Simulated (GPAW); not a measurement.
Hf:

```
CELL_PARAMETERS angstrom
0.00000 2.22000 2.22000
2.22000 0.00000 2.22000
2.22000 2.22000 0.00000
ATOMIC_POSITIONS crystal
Hf 0.00000 0.00000 0.00000
```

This isn't the form of Hf at room conditions, which is hcp.

- Program: GPAW 26.7.0
- Task: relaxation of cell and atoms
- Functional: PBEsol
- Dispersion: D3(BJ)
- Potentials or basis: PAW data sets generated in the run's folder for this functional
- Cutoff: 600 eV
- Basis: pw
- k mesh: 10 × 10 × 10
- Occupations: fermi-dirac, width 0.05 eV
- Spin: no spin polarisation

At the start: pressure -5.1 GPa; volume 21.88 Å³/atom.

Problem. How do energy, volume and symmetry change on relaxing?

Solution. Over 3 steps the energy falls by 16.7 meV/atom and the volume is 20.88 Å³/atom (-4.6 %); space group Fm-3m (No. 225, to 0.05 Å).

The path:
| step | energy change (eV) | largest force (eV/Å) | pressure (GPa) | volume (Å³) |
| --- | --- | --- | --- | --- |
| 1 | 0.0000 | 0.0000 | -5.08 | 21.88 |
| 2 | -0.0145 | 0.0000 | -1.92 | 21.24 |
| 3 | -0.0167 | 0.0000 | 0.09 | 20.88 |

Final structure:
```
Hf
1.0
     0.00000    2.18548    2.18548
     2.18548    0.00000    2.18548
     2.18548    2.18548    0.00000
Hf
1
Direct
  0.00000 0.00000 0.00000
```

Caveat: the real-space grid changes only in steps as the cell moves; pairwise dispersion overbinds metals, which lowers pressure and volume.

Run time: the PBEsol+D3(BJ) cell relaxation behind this took 28 s on one thread of Arm Neoverse V2. The host was shared with other jobs.
